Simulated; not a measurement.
## Th2TeN2: reading a single point

```xyz
5
Lattice="0.0000 4.1355 0.0000 4.1355 0.0000 0.0000 2.0677 2.0677 -6.5731" Properties=species:S:1:pos:R:3 pbc="T T T"
Th    2.0677    2.0677   -2.0508
Th    4.1355    4.1355   -4.5223
Te    0.0000    0.0000    0.0000
N     4.1355    2.0677   -3.2866
N     2.0677    4.1355   -3.2866
```

Level: PBE, no spin polarisation; 420 eV; 7×7×7 Γ-centred mesh; fermi-dirac occupations (width 0.017 eV); the program, fixed geometry.

- Electronic structure: The gap is 1.24 eV, direct at the points sampled.
- Formation energy: -1.74 eV an atom against the elements' usual phases (free molecules for gases, crystals otherwise, with no correction for O₂ or N₂), so it is bound against them; other compounds may still compete. Relaxing would lower it.
- Contacts: Th–N at 2.41 Å: least valence density 0.53 e/Å³ and ELF 0.34 there. Te–Th at 3.57 Å: least valence density 0.13 e/Å³ and ELF 0.17 there. Te–N at 3.88 Å: least valence density 0.07 e/Å³ and ELF 0.10 there, a closed-shell (ionic or weak) contact. These are pseudo-fields; inside the PAW spheres they differ from the all-electron ones.
- Charges: Bader charges in e: Th +2.23, Te -1.19, N -1.64. In the mean Th gives up most and N takes most.
- Stress: The pressure is -6.2 GPa (compression positive), so with the atoms held at these fractions the cell would first shrink; the forces are large, so a full relaxation may end otherwise.

Origin: a database entry at a rescaled volume. Caveats: no spin-orbit coupling, which can shift this gap by tenths of an eV; forces this large suggest misplaced atoms in the database entry; atoms or cell far from equilibrium.

Run time: the run behind this (5 atoms in its input) needed 49 s of wall time on one thread (processor not recorded). The program was a development build.
